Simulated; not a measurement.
**Straining MgTe**

Level of theory: DFT PBE, scalar-relativistic, plane waves, PAW. Run with 420 eV cutoff, 6×6×4 k-mesh, Gaussian smearing of 0.02 eV, no spin polarisation.

The relaxed crystal:

```
Mg Te
1.0
     3.25466    3.25466    0.00000
    -3.25466    3.25466    0.00000
     0.00000    0.00000    6.50931
Mg Te
2 2
Direct
  0.00000 0.00000 0.00000
  0.50000 0.50000 0.50000
  0.50000 0.00000 0.25000
  0.00000 0.50000 0.75000
```

Deformation: c alone is stretched, the rest of the cell is held and the atoms relax, all within the symmetry that the strain leaves. Energies are extrapolated to zero smearing. Gaps are Kohn–Sham gaps over the whole zone.

Spin-orbit coupling is left out, which matters for the bands and energies of heavy elements.

| strain (%) | ΔE (meV/atom) | a (Å) | b (Å) | c (Å) | gap (eV) |
| --- | --- | --- | --- | --- | --- |
| -6.0 | 17.3 | 4.603 | 4.603 | 6.119 | 2.48 |
| -4.0 | 7.6 | 4.603 | 4.603 | 6.249 | 2.43 |
| -2.0 | 1.9 | 4.603 | 4.603 | 6.379 | 2.38 |
| +0.0 | 0.0 | 4.603 | 4.603 | 6.509 | 2.33 |
| +2.0 | 1.9 | 4.603 | 4.603 | 6.639 | 2.22 |
| +4.0 | 7.6 | 4.603 | 4.603 | 6.770 | 2.11 |
| +6.0 | 16.8 | 4.603 | 4.603 | 6.900 | 2.00 |

Task: What stiffness (1/V) d²E/dε² at zero strain does a cubic fit over all points give?

Result: A cubic fit gives (1/V) d²E/dε² = 44 GPa at zero strain (the elastic constant along c at held a and b).

Task: How fast does the gap move with strain on either side?

Result: -26 meV per percent on the compressed side and -53 meV per percent on the stretched side.

This zinc-blende form isn't the usual stable structure of the compound.

Timing: 14 of the runs behind this (inputs of 4 atoms) took 17 to 80 s of wall time each (median 47 s), on one thread (processor not recorded). The program was a development build.
